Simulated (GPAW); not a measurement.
# TiSe2 (P1) in GPAW: single point with PBE

Aim: the single point of TiSe2 with PBE.

The COD entry that gives the cell may itself be a prediction, so a difference from it is no test against experiment.

All numbers are computed with GPAW 26.7.0; they aren't measurements. Logs are shortened: lines on timing, memory, paths and dates and some standing lists are left out, and cuts for length are marked. The log counts tension as positive stress, the text compression.

## 1. The cell of the first run

The typed cell holds 3 atoms: a = 3.536 Å, b = 3.536 Å, c = 6.004 Å, α = 90.00°, β = 90.00°, γ = 120.00°.

## 2. Single point, PBE (atoms moved at random, drawn with an rms of 0.05 Å)

Input file run.py:

```python
from ase.dft.bandgap import bandgap
from ase.io import read, write
from ase.units import GPa
from gpaw import GPAW, PW

atoms = read('POSCAR')

calc = GPAW(mode=PW(600),
            xc='PBE',
            kpts={'size': (9, 9, 5), 'gamma': True},
            occupations={'name': 'fermi-dirac', 'width': 0.05},
            nbands=24,
            convergence={'density': 1e-05, 'energy': 1e-05},
            maxiter=150,
            txt='gpaw.txt')
atoms.calc = calc
energy = atoms.get_potential_energy()
forces = atoms.get_forces()
stress = atoms.get_stress()
calc.write('gs.gpw')
write('result.traj', atoms)
print(f'Energy: {energy:.6f} eV')
print('Forces (eV/A):')
print(forces.round(4))
print('Stress (GPa):', (stress / GPa).round(3))
print('Fermi level:', round(calc.get_fermi_level(), 4), 'eV')
print(f'Gap: {bandgap(calc)[0]:.4f} eV, direct: {bandgap(calc, direct=True)[0]:.4f} eV')
```

Input file POSCAR:

```
TiSe2
1.0
    3.5360000000      0.0000000000      0.0000000000
   -1.7680000000      3.0622658278      0.0000000000
    0.0000000000      0.0000000000      6.0040000000
Se Ti
2 1
Direct
    0.6790890000      0.3372840000      0.7430040000
    0.3342420000      0.6720990000      0.2554240000
   -0.0028520000     -0.0216690000      0.0042980000
```

Potentials or basis: GPAW PAW data sets (gpaw-data 1.2.1), pw.

The run is started by

```sh
> OMP_NUM_THREADS=1 python run.py
```

gpaw.txt:

```text
__  _  _
 | _ |_)|_||  |
 |__||  | ||/\| - 26.7.0

Input parameters:
  mode=PW(ecut=600.0),
  convergence={'density': 1e-05, 'energy': 1e-05},
  kpts=MonkhorstPack(size=(9, 9, 5), gamma=True),
  maxiter=150,
  nbands=24,
  occupations=Occupations(name='fermi-dirac', width=0.05),
  xc=XC(name='PBE')

Diagonalizing LCAO Hamiltonian
Converting LCAO to pw mode

            Se

         Se

       Ti

Atoms  # Å, Bohr magnetons
|   | symbol |         x |         y |        z |    initial magnetic moments |
|---|--------|-----------|-----------|----------|-----------------------------|
| 0 |     Se |  1.804941 |  1.032853 | 4.460996 | ( 0.0000,  0.0000,  0.0000) |
| 1 |     Se | -0.006391 |  2.058146 | 1.533566 | ( 0.0000,  0.0000,  0.0000) |
| 2 |     Ti |  0.028226 | -0.066356 | 0.025805 | ( 0.0000,  0.0000,  0.0000) |

Unit cell  # Å
| periodic |         x |        y |        z |  lengths |     angles |
|----------|-----------|----------|----------|----------|------------|
|      yes |  3.536000 | 0.000000 | 0.000000 | 3.536000 |  90.000000 |
|      yes | -1.768000 | 3.062266 | 0.000000 | 3.536000 |  90.000000 |
|      yes |  0.000000 | 0.000000 | 6.004000 | 6.004000 | 120.000000 |

Number of symmetries: 1
Symmetry operations  # r_c * U_cc + t_c -> r_c
|   | kind |            matrix            |
|---|------|------------------------------|
| 0 |  E   |  1, 0, 0,  0, 1, 0,  0, 0, 1 |

BZ-sampling:
  Number of BZ points: 405
  Number of IBZ points: 203

  Monkhorst-Pack size: [9, 9, 5]
  Monkhorst-Pack shift: [0, 0, 0]

K-points  # in reciprocal-cell coordinates
|     |                                coordinates |     weight |
|-----|--------------------------------------------|------------|
|   0 | (  0.00000000,   0.00000000,   0.00000000) | 0.00246914 |
|   1 | (  0.00000000,   0.00000000,   0.20000000) | 0.00493827 |
|   2 | (  0.00000000,   0.00000000,   0.40000000) | 0.00493827 |
|   3 | (  0.00000000,   0.11111111,  -0.40000000) | 0.00493827 |
|   4 | (  0.00000000,   0.11111111,  -0.20000000) | 0.00493827 |
|   5 | (  0.00000000,   0.11111111,   0.00000000) | 0.00493827 |
|   6 | (  0.00000000,   0.11111111,   0.20000000) | 0.00493827 |
|   7 | (  0.00000000,   0.11111111,   0.40000000) | 0.00493827 |
|   8 | (  0.00000000,   0.22222222,  -0.40000000) | 0.00493827 |
|   9 | (  0.00000000,   0.22222222,  -0.20000000) | 0.00493827 |
| ... |                                            |            |
| 202 | (  0.44444444,   0.44444444,   0.40000000) | 0.00493827 |

Plane wave coefficients: 2193
Cutoff: 600.0 eV

Spin-components: 1 (collinear spins)
Bands:           24
Projectors:      16
Spin-degeneracy: 2
Datatype:        complex128

Parallelization:
  kpt:    1
  domain: 1
  band:   1

Density:
  Valence electrons: 24.0
  Components: 1
  Grid points: [20 20 35]
  Charge: 0.0  # |e|

Potential:
  Grid points: [20 20 35]

species:
  Se:
    name:    Selenium
    Z:       34.0
    valence: 6
    core:    28
    charge:  0.0  # [|e|]
    compensation charges:
      type: gauss
      rc: 0.27  # [Å]
      lmax: 2
    cutoffs:
      filter: 1.77  # [Å]
      core: 2.67  # [Å]
    projectors
    | kind |    occ | energy [eV] | rcut [Å] |
    |------|--------|-------------|----------|
    |   4s |  2.000 |     -17.277 |    0.847 |
    |   4p |  4.000 |      -6.512 |    1.005 |
    |    s |        |       9.935 |    0.847 |
    |    p |        |      20.699 |    1.005 |
    |    d |        |       0.000 |    0.847 |

    Using partial waves for Se as LCAO basis

  Ti:
    name:    Titanium
    Z:       22.0
    valence: 12
    core:    10
    charge:  0.0  # [|e|]
    compensation charges:
      type: gauss
      rc: 0.38  # [Å]
      lmax: 2
    cutoffs:
      filter: 2.23  # [Å]
      core: 1.02  # [Å]
    projectors
    | kind |    occ | energy [eV] | rcut [Å] |
    |------|--------|-------------|----------|
    |   3s |  2.000 |     -62.623 |    1.270 |
    |   4s |  2.000 |      -4.466 |    1.270 |
    |   3p |  6.000 |     -38.862 |    1.058 |
    |   4p |  0.000 |      -1.466 |    1.058 |
    |   3d |  2.000 |      -4.258 |    1.058 |
    |    d |        |      22.953 |    1.058 |

    Using partial waves for Ti as LCAO basis

Reference energy: -155431.078543  # eV

eigensolver:
  PPCG
  Converge bands: occupied
  niter=2

density mixing:
  MSR1-Mixer
  Pratt-step length: 0.05
  Maximum mixing coefficient: 0.75
  Old densities: 10
  SVD Regularization: 0.005
  Good broyden scale: 1.0
  Trust region scale: 1.0
  Backstep threshold: 4.0
  History deletion threshold: 6.0
  Fourier metric: weight=20.0, sigma=0.015

occupation numbers:
  Fermi-Dirac:
    width: 0.0500  # eV

poisson solver:
  ecut: 4800.0  # eV

xc functional:
  name: PBE with 2 nearest neighbor stencil

convergence criteria:
- Maximum integral of absolute [dens]ity change: 1e-05 electrons / valence electron
- Maximum [total energy] change in last 3 cyles: 1e-05 eV / valence electron
- Maximum integral of absolute [eigenst]ate change: 4e-08 eV^2 / valence electron
maximum number of iterations: 150

SCF iterations
|iter     | |      energy | eigst |  dens |
|---------|-|-------------|-------|-------|
|iter:   1| |  -17.355703 | -0.11 |       |
|iter:   2| |  -17.225147 | -2.47 | -1.14 |
|iter:   3| |  -16.978693 | -2.03 | -1.20 |
|iter:   4| |  -16.969574 | -2.74 | -1.51 |
|iter:   5| |  -16.980575 | -3.25 | -1.84 |
|iter:   6| |  -16.973014 | -3.89 | -2.03 |
|iter:   7| |  -16.973021 | -5.41 | -2.98 |
|iter:   8| |  -16.973025c| -6.04 | -3.43 |
|iter:   9| |  -16.973026c| -7.27 | -4.14 |
|iter:  10| |  -16.973025c| -7.81c| -4.36 |
|iter:  11| |  -16.973025c| -8.14c| -4.96 |
|iter:  12| |  -16.973025c| -8.79c| -5.63c|

Converged in 12 steps
Energy contributions relative to reference atoms: (reference = -155431.078543)

Energy contributions:
  Kinetic:          24.856798
  Coulomb:         -25.880755
  Zero:              0.014301
  External:          0.000000
  Xc:              -15.959690
  Entropy:          -0.007361
  Spinorbit:         0.000000
  ----------------------------
  Free energy:     -16.976706
  Extrapolated:    -16.973025

dipole moment: (6.104681, 9.064717, -18.592313)  # |e|*Ang

Fermi level: 6.369
Eigenvalues  # (at kpt = [0.000, 0.000, 0.000])
| band index |      eig [eV] | occ [0-2] |
|------------|---------------|-----------|
|          0 |       -51.249 |     2.000 |
|          1 |       -27.485 |     2.000 |
|          2 |       -27.479 |     2.000 |
|          3 |       -27.475 |     2.000 |
|          4 |        -7.601 |     2.000 |
|          5 |        -6.172 |     2.000 |
[... 9 lines left out ...]
|         15 |         9.579 |     0.000 |
|         16 |         9.674 |     0.000 |
|        ... |               |           |
|         23 |        18.686 |     0.000 |

No gap
No difference between direct/indirect transitions

Forces  # eV/Ang
|        x |        y |        z |
|----------|----------|----------|
| -0.08914 | -0.11742 |  0.12187 |  # Se   0
|  0.17400 | -0.17242 |  0.26788 |  # Se   1
| -0.08481 |  0.28979 | -0.38982 |  # Ti   2

Stress tensor  # eV/Ang^3
|         x |         y |         z |
|-----------|-----------|-----------|
| -0.007812 |  0.001764 | -0.005805 |
|  0.001764 | -0.005415 |  0.001026 |
| -0.005805 |  0.001026 | -0.013133 |

# Writing to gs.gpw (mode='')
```

Run time: 2.9 min. Hardware: 1 thread of Arm Neoverse V1, shared host; peak memory 0.41 GiB.

What came out:

- Free energy: -16.9767 eV
- Pressure: 1.4 GPa
- Largest force: 0.493 eV/Å
- Band gap on the k mesh: none (metal or under the smearing width)

Forces on the atoms (eV/Å):
```
Se  -0.089 -0.117  0.122
Se   0.174 -0.172  0.268
Ti  -0.085  0.290 -0.390
```
